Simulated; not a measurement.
# Trial structures of Pd₃S: starts and ends

Theory: DFT PBE, scalar-relativistic, plane waves, PAW. Settings: cutoff 420 eV, Γ-centred meshes spaced at most about 0.3 Å⁻¹, and about 0.25 Å⁻¹ or finer for metals (2π included), Gaussian smearing. No spin polarisation in the final relaxations.

Each guess was relaxed in cell and atoms at zero pressure, within the symmetry of its start. All energies are static (0 K, no zero-point motion). Coordination counts Pd atoms around S (those within 1.25 times the shortest such distance or 1.15 times the sum of covalent radii).

```tsv
guess	made from	start group	V start (Å³/atom)	end group	V end (Å³/atom)	coordination at the end	gap on mesh (eV)	E over the lowest end (meV/atom)
1	random cell	P3m1	16.7	P6/mmm	16.4	S 6	0	453
2	a Materials Project cell	Cmcm	15.8	Cmcm	16.1	S 6	0	0
3	random cell	P6/mmm	18.0	?	?	?	?	?
4	random cell	R-3m	16.7	R-3m	15.4	S 12	0	442
```

Guess 3 as it starts:

```cif
data_structure
_symmetry_space_group_name_H-M 'P6/mmm'
_symmetry_Int_Tables_number 191
_cell_length_a 3.6407
_cell_length_b 3.6407
_cell_length_c 6.2846
_cell_angle_alpha 90.000
_cell_angle_beta 90.000
_cell_angle_gamma 120.000
_cell_volume 72.14
loop_
_atom_site_label
_atom_site_type_symbol
_atom_site_symmetry_multiplicity
_atom_site_Wyckoff_symbol
_atom_site_fract_x
_atom_site_fract_y
_atom_site_fract_z
_atom_site_occupancy
Pd1 Pd 2 d 0.33333 0.66667 0.50000 1
Pd2 Pd 1 b 0.00000 0.00000 0.50000 1
S1 S 1 a 0.00000 0.00000 0.00000 1
```

Question: Predict the end of this guess and its energy over the lowest end.

Answer: It ends in space group P6/mmm (No. 191), with a = 4.682 Å, c = 4.377 Å, 20.8 Å³/atom and no gap. It lies 0.71 eV/atom over the lowest end, above guess 1 and so the highest of the set. Counting Pd atoms around S, this end has S 2 and the lowest (guess 2) has S 6.

```cif
data_structure
_symmetry_space_group_name_H-M 'P 1'
_symmetry_Int_Tables_number 1
_cell_length_a 4.6824
_cell_length_b 4.6824
_cell_length_c 4.3772
_cell_angle_alpha 90.000
_cell_angle_beta 90.000
_cell_angle_gamma 120.000
_cell_volume 83.11
loop_
_atom_site_label
_atom_site_type_symbol
_atom_site_fract_x
_atom_site_fract_y
_atom_site_fract_z
_atom_site_occupancy
Pd1 Pd 0.33333 0.66667 0.50000 1
Pd2 Pd 0.66667 0.33333 0.50000 1
Pd3 Pd 0.00000 0.00000 0.50000 1
S1 S 0.00000 0.00000 0.00000 1
```

The zero of energy is the elements' standard structures at the same level; no fitted shifts are applied.

Question: Is the lowest end bound against the elements?

Answer: Yes: its formation energy is −0.22 eV/atom. It lies below the elements, which doesn't yet make it stable against other compounds or structures.

For metals, differences of a few meV/atom aren't resolved. A magnetic state wasn't ruled out in cells without spin, among them P6/mmm at 20.8 Å³/atom. The reference form of S is held partly by dispersion forces, which this level lacks. Cells relaxed within their symmetry can be saddle points. Some types were kept out of the candidates beforehand, so the set may lack a known form.

Cost: 4 of the runs behind this (PBE cell relaxation; inputs of 4 to 8 atoms) took 1.8 to 5.6 min of wall time each, on one thread of Intel Xeon Platinum 8259CL (Skylake/Cascade Lake). Launch command: `dft run input.yaml --threads 1 --pin off --max-ram 2560MiB --backend cpu --events-out ev --progress --plain --runs-dir out`. The hosts were shared, so the times are rough. The program was a development build.
